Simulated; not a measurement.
Crystal: NaYbSe2.

```
Yb Se Na
1.0
     2.02840    1.17110    6.92400
    -2.02840    1.17110    6.92400
     0.00000   -2.34219    6.92400
Yb Se Na
1 2 1
Cartesian
  0.0000 0.0000 10.3860
  0.0000 0.0000 15.7373
  0.0000 0.0000 5.0347
  0.0000 0.0000 0.0000
```

```yaml
Program: an electronic-structure code
Task: relaxation of cell and atoms
Functional: BLYP
Potentials_or_basis: built-in PAW
Cutoff: "420 eV (not typed: the program's choice for these potentials)"
k_mesh: 8 × 8 × 8
Occupations: fermi-dirac, width 0.05 eV
Spin: collinear spin, ferromagnetic start
Starting_moments: "[1.0, 0.0, 0.0, 0.0] μB"
```

At the start: volume 24.67 Å³/atom.

**Question.** Where does the relaxation end?

**Answer.** It ends after 6 steps and the volume is 27.16 Å³/atom (+10.1 %); space group R-3m (No. 166, to 0.05 Å); moment 0.56 μB per cell.

The path:
```csv
step,energy change (eV),largest force (eV/Å),volume (Å³)
1,0.0000,0.4280,98.69
2,-0.0541,0.6280,111.10
3,-0.1307,0.0407,110.73
4,-0.1359,0.0098,108.96
5,-0.1360,0.0007,108.66
6,-0.1370,0.0005,108.66
```

Final structure:
```yaml
crystal:
  lattice:
    - [2.10622, 1.21603, 7.07071]
    - [-2.10622, 1.21603, 7.07071]
    - [0.00000, -2.43205, 7.07071]
  atoms:
    - { symbol: Yb, position: [0.50000, 0.50000, 0.50000] }
    - { symbol: Se, position: [0.75752, 0.75752, 0.75752] }
    - { symbol: Se, position: [0.24248, 0.24248, 0.24248] }
    - { symbol: Na, position: [0.00000, 0.00000, 0.00000] }
```

Caveat: the plane-wave basis is chosen anew once the cell has moved, so the energies of steps on either side of that aren't comparable; the volume moved by +10 % from the deposited cell, more than functionals usually miss; without U or exact exchange the f levels are misplaced, which can close gaps and shift moments and volumes; the PAW data sets come from PBE, with cores solved anew for the run's functional, which leaves a small shift of forces and pressure.

A run of the BLYP cell relaxation behind this (4 atoms in its input) took 4.4 min on one thread of Intel Xeon at 2.3 GHz, with a peak memory of 0.74 GiB. Command: `dft run input.yaml --threads 1 --pin off --max-ram 3584MiB --backend cpu --events-out ev --progress --plain --runs-dir out`. The host was shared, and the program was a development build.
